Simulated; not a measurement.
A plane-wave DFT run (scalar-relativistic PAW potentials unless the input names others): input and command.

```yaml
crystal:
  lattice:
    - [2.6634781864, -6.2466038408, 0.0]
    - [2.6634781864, 6.2466038408, 0.0]
    - [0.0, 0.0, 4.6586582071]
  atoms:
    - { symbol: Ba, position: [0.8647839701, 0.1352160299, 0.75] }
    - { symbol: Ba, position: [0.1352160299, 0.8647839701, 0.25] }
    - { symbol: Sn, position: [0.5731594222, 0.4268405778, 0.75] }
    - { symbol: Sn, position: [0.4268405778, 0.5731594222, 0.25] }
basis:
  ecutwfc: 500
kpoints:
  mp_grid: { grid: [8, 8, 10] }
hamiltonian:
  xc: r2scan
  hubbard: { sites: [{ species: Ba, l: f, u_eff: 4.0 }] }
scf:
  occupations: { method: gaussian, width: 0.1 }
  max_iter: 75
output:
  forces: true
  eigenvalues: true
  stress: true
```

```bash
dft run input.yaml --threads 1 --pin off --max-ram 2560MiB --backend cpu --events-out ev --progress --plain --runs-dir out
```

What is wrong with this input?

The program refuses it, because of a U on a shell that isn't there (hamiltonian.hubbard: not typed → {"sites": [{"species": "Ba", "l": "f", "u_eff": 4.0}]}). Without that key it is accepted.

Abridged log:
```
Error: inconsistent input (hamiltonian.hubbard.sites[].l, hamiltonian.hubbard.sites[].shell): the file of Ba doesn't list 4f, and it can't be added: PBE doesn't bind the shell 4f of the free atom, whose level lies at +0.87 eV. Type an atom or ion with it (hamiltonian.pseudopotentials.projection_atoms), take another file or name another shell
```

Cost: 1 run of about 0.0053 core-minutes, on Arm Neoverse V1 (shared hosts).